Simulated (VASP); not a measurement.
# Na2Te in VASP: one cell, several levels of theory

The known phase of Na2Te with 3 atoms a cell, under +3.8 % equal strain in all directions is computed at one geometry. Runs: PBE, r2SCAN.

The COD entry's cell or inner coordinates are ideal or old and differ from later refinements, so a difference from it is no clean test against experiment.

The runs shown are made with VASP 6.6.1. PAW datasets, plane waves. (Simulation; spin polarisation is off.)

### Step 1. Starting point

The cell comes from an earlier relaxation with r2SCAN in another program.

Space group Fm-3m (No. 225), cubic; a = 7.557 Å in the conventional setting, 35.96 Å³ an atom. Na has 4 Te at 3.27 Å; Te has 8 Na at 3.27 Å.

Structure file:

```xyz
3
Lattice="0.0000 3.7785 3.7785 3.7785 0.0000 3.7785 3.7785 3.7785 0.0000" Properties=species:S:1:pos:R:3 pbc="T T T"
Na    1.8892    1.8892    1.8892
Na    5.6677    5.6677    5.6677
Te    0.0000    0.0000    0.0000
```

### Step 2. PBE at this geometry

INCAR reads:

```
ENCUT = 520.000000
SIGMA = 0.020000
EDIFF = 1.00e-07
GGA = PE
PREC = Accurate
IBRION = -1
ISIF = 2
ISMEAR = -1
NBANDS = 17
NELM = 120
NSW = 0
LASPH = .TRUE.
LCHARG = .TRUE.
LELF = .TRUE.
LWAVE = .FALSE.
LREAL = .FALSE.
```

KPOINTS reads:

```
KPOINTS created by Atomic Simulation Environment
0
Gamma
6 6 6
0 0 0
```

KPOINTS_OPT reads:

```
special points
6
Reciprocal
0.0000000000 0.0000000000 0.0000000000 1
0.5000000000 0.0000000000 0.5000000000 1
0.6250000000 0.2500000000 0.6250000000 1
0.3750000000 0.3750000000 0.7500000000 1
0.5000000000 0.5000000000 0.5000000000 1
0.5000000000 0.2500000000 0.7500000000 1
```

POSCAR reads:

```
Na Te
 1.0000000000000000
     0.0000000000000000    3.7784522005999999    3.7784522005999999
     3.7784522005999999    0.0000000000000000    3.7784522005999999
     3.7784522005999999    3.7784522005999999    0.0000000000000000
 Na  Te
   2   1
Cartesian
  1.8892261002999997  1.8892261002999997  1.8892261002999997
  5.6676783008999987  5.6676783008999987  5.6676783008999987
  0.0000000000000000  0.0000000000000000  0.0000000000000000
```

Potentials: the recommended PBE PAW datasets, 20 valence electrons in the neutral cell.

Run with:

```
mpirun -np 1 vasp_std
```

### Step 3. Single point with r2SCAN

INCAR reads:

```
ENCUT = 520.000000
SIGMA = 0.010000
EDIFF = 1.00e-07
ALGO = Normal
METAGGA = R2SCAN
PREC = Accurate
IBRION = -1
ISIF = 2
ISMEAR = 0
NBANDS = 17
NELM = 120
NSW = 0
LASPH = .TRUE.
LCHARG = .FALSE.
LWAVE = .FALSE.
LREAL = .FALSE.
```

KPOINTS is that of step 2.

KPOINTS_OPT is that of step 2.

POSCAR is that of step 2.

**Question.** What will these runs give? Wanted: for each run, gap; pressure.

The runs gave:

| level | gap (eV) | pressure (GPa) |
| --- | --- | --- |
| PBE | 1.80 | -1.41 |
| r2SCAN | 2.37 | -1.90 |

**Reading.** The gap runs from 1.80 eV (PBE) to 2.37 eV (r2SCAN). Spin-orbit coupling is left out, though the cell holds Te (Z = 52); in an element this heavy it can shift bands and gaps by tenths of an eV.

Wall-clock times with 3 atoms in the input: PBE single point, 30 s; r2SCAN single point, 94 s. They ran on one MPI rank of Intel Xeon Platinum 8488C. Each time covers all that its run computed. The hosts were shared, so the times are rough.
